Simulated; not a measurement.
CaSi:

```
Ca Si
1.0
     2.29500   -5.39750    0.00000
     2.29500    5.39750    0.00000
     0.00000    0.00000    3.91000
Ca Si
2 2
Direct
  0.36000 0.64000 0.25000
  0.64000 0.36000 0.75000
  0.07000 0.93000 0.25000
  0.93000 0.07000 0.75000
```

Base run:

```yaml
Program: an electronic-structure code
Functional: r2SCAN
Potentials_or_basis: all-electron LAPW, scalar-relativistic
Cutoff: 167 eV (chosen from the basis error)
Basis_error_allowed: 0.002 eV/atom
k_mesh: 6 × 6 × 7
Occupations: fermi-dirac, width 0.05 eV
Spin: no spin polarisation
```

Its results: pressure -1.4 GPa; largest force 0.274 eV/Å.

Task: The run is repeated on the same cell with these changes: functional from r2SCAN to LDA. What comes out?

Result: Pressure -4.5 GPa; largest force 0.220 eV/Å.

Run times: of two timed runs behind this (inputs of 4 atoms), the shorter took 22 s of wall time and the longer 28 s, on 2 threads of Intel Xeon at 2.5 GHz (Skylake/Cascade Lake). The hosts were shared, and the program was a development build.
